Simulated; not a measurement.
Space group P-3m1 (No. 164). a = 4.143 Å, b = 4.143 Å, c = 5.040 Å, α = 90.00°, β = 90.00°, γ = 120.00°
```tsv
atom	site	symmetry	x	y	z
Al	1a	-3m.	0.0000	0.0000	0.0000
Al	2d	3m.	0.3333	0.6667	0.3512
Cu	2d	3m.	0.3333	0.6667	0.8402
```

Equation of state of this Al₃Cu₂ structure (not necessarily the ground state), with shape and atoms relaxed at each volume where symmetry leaves them free. It has no gap at any of these volumes. The calculation used DFT PBE, scalar-relativistic, plane waves, PAW.

Settings: cutoff 420 eV, Γ-centred mesh 12×12×8 on the computed 5-atom cell, Gaussian smearing of 0.10 eV; no spin polarisation.

```json
{"V (Å³/atom)": "13.184", "E − E(largest V) (meV/atom)": "48.41", "P (GPa)": "17.66"}
{"V (Å³/atom)": "13.634", "E − E(largest V) (meV/atom)": "7.00", "P (GPa)": "12.05"}
{"V (Å³/atom)": "14.083", "E − E(largest V) (meV/atom)": "-19.92", "P (GPa)": "7.31"}
{"V (Å³/atom)": "14.533", "E − E(largest V) (meV/atom)": "-34.62", "P (GPa)": "3.34"}
{"V (Å³/atom)": "14.982", "E − E(largest V) (meV/atom)": "-39.07", "P (GPa)": "0.01"}
{"V (Å³/atom)": "15.432", "E − E(largest V) (meV/atom)": "-35.00", "P (GPa)": "-2.76"}
{"V (Å³/atom)": "15.881", "E − E(largest V) (meV/atom)": "-23.88", "P (GPa)": "-5.08"}
{"V (Å³/atom)": "16.480", "E − E(largest V) (meV/atom)": "0.00", "P (GPa)": "-7.60"}
```

Task: Fit a third-order Birch–Murnaghan equation to E(V).

Result: V0 = 14.98 Å³/atom, B0 = 101 GPa, B0' = 5.0.

Wall time of the runs with 5 atoms in the input, where recorded: PBE fixed-volume relaxation (7 runs), 23 to 41 s each on one thread of Intel Xeon 6975P-C (Granite Rapids); PBE cell relaxation, 40 s on 2 threads of Arm Neoverse V1. This isn't a like-for-like benchmark. The hosts were shared, so the times are rough. The program was a development build.
